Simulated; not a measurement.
MgCu₂: do energies and stresses tell the same story?

Computed with DFT r2SCAN, scalar-relativistic, plane waves, PAW.

Cutoff 500 eV; k points 10×10×10 on the computed 6-atom cell (Γ-centred); Gaussian smearing, width 0.10 eV; no spin polarisation.

Relaxed cell: Fd-3m, a = 6.958 Å, b = 6.958 Å, c = 6.958 Å, α = 90.00°, β = 90.00°, γ = 90.00°, 6 atoms in the primitive cell. Whether it is the stable form of this composition wasn't checked.

Energies at zero smearing and pressures from the stress tensor, at volumes with shape and atoms relaxed:
```tsv
V (Å³/atom)	E − E(first) (meV/atom)	P (GPa)
13.195	0.00	7.44
13.616	-14.12	3.42
14.037	-18.52	0.03
14.459	-14.72	-2.84
14.880	-3.99	-5.26
```

Question: Check P = −dE/dV between neighbouring volumes, and get the bulk modulus from the pressures alone.

Answer: With 1 eV/Å³ = 160.2 GPa:
| middle V (Å³/atom) | −ΔE/ΔV (GPa) | mean P (GPa) |
| --- | --- | --- |
| 13.406 | 5.371 | 5.434 |
| 13.827 | 1.675 | 1.728 |
| 14.248 | -1.448 | -1.403 |
| 14.669 | -4.082 | -4.048 |

The two differ by 0.06 GPa at most. The mean of two end pressures misses the average over a step by about ΔV² P″/12, up to 0.06 GPa here; with that taken off 0.01 GPa remains. Around V = 14.037 Å³/atom, the two neighbours give B = −V ΔP/ΔV = 14.037 × 6.26 / 0.842 = 104.4 GPa, against B0 = 103.7 GPa from the Birch–Murnaghan fit of the energies.

Cost: 6 runs of about 6.4 core-minutes in all, on Arm Neoverse V2 (shared hosts).